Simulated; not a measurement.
Energy ranking of CaIn4Ir structures

Method: DFT PBE, scalar-relativistic, plane waves, PAW. All cells share a 420 eV cutoff and Γ-centred k meshes spaced at most 0.3 Å⁻¹ (0.19 for metals, 2π included).

Temperature and zero-point effects are left out. The comparison covers the computed candidates alone. The k mesh leaves about 4 meV/atom of noise in metals. Spin–orbit coupling is left out. No run is spin-polarised.

```tsv
#	started from	space group	atoms	V (Å³/atom)	ΔE (meV/atom)	gap on mesh (eV)
1	database cell	Pmma (No. 51)	12	23.8	0	0.00
2	sites of a reported MgInCu4 cell	F-43m (No. 216)	6	24.2	609	0.00
```

The lowest structure: Space group Pmma (No. 51), orthorhombic, a = 8.808 Å, b = 4.299 Å, c = 7.555 Å. Ca has 1 Ir at 3.04 Å and 12 In at 3.32–3.76 Å (next Ca at 4.30 Å); In on Wyckoff site a (2 atoms of the primitive cell) has 2 Ir at 2.65 Å (next In at 3.12 Å); In on Wyckoff site j (4 atoms of the primitive cell) has 2 Ir at 2.84 Å, 1 In at 3.03 Å, 5 In at 3.25–3.34 Å and 4 Ca at 3.44–3.58 Å; around In on Wyckoff site f (2 atoms of the primitive cell) lie 2 Ir at 2.93 Å, 4 In at 3.12 Å, 2 Ca at 3.32 Å and 4 In at 3.32–3.34 Å; Ir is coordinated by 2 In at 2.65 Å, 6 In at 2.84–2.93 Å and 1 Ca at 3.04 Å. Its energy against the elements is -0.34 eV/atom. Formation energies are uncorrected and refer to the lowest elemental structures computed at the same level.

```
Ca In Ir
1.0
     8.80800    0.00000    0.00000
     0.00000    4.29908    0.00000
     0.00000    0.00000    7.55536
Ca In Ir
2 8 2
Direct
  0.25000 0.00000 0.40268
  0.75000 0.00000 0.59732
  0.00000 0.00000 0.00000
  0.56554 0.50000 0.31491
  0.25000 0.50000 0.06859
  0.50000 0.00000 0.00000
  0.75000 0.50000 0.93141
  0.93446 0.50000 0.31491
  0.06553 0.50000 0.68509
  0.43446 0.50000 0.68509
  0.25000 0.00000 0.80569
  0.75000 0.00000 0.19431
```

The second: Space group F-43m (No. 216), cubic, a = 8.346 Å. Ca is coordinated by 12 In at 3.46 Å and 4 Ir at 3.61 Å; In has 6 In at 2.93–2.97 Å, 3 Ir at 3.46 Å and 3 Ca at 3.46 Å; around Ir lie 12 In at 3.46 Å and 4 Ca at 3.61 Å.

Timing: 9 of the runs behind this took 4 s to 8.8 min of wall time each (median 31 s), on 1 to 2 threads of various AMD EPYC, Arm Neoverse and Intel Xeon processors (where recorded). Launch command of the longest: `dft run input.yaml --threads 1 --pin off --max-ram 2560MiB --backend cpu --events-out ev --progress --plain --runs-dir out`. Some hosts were shared with other jobs. The program was a development build.
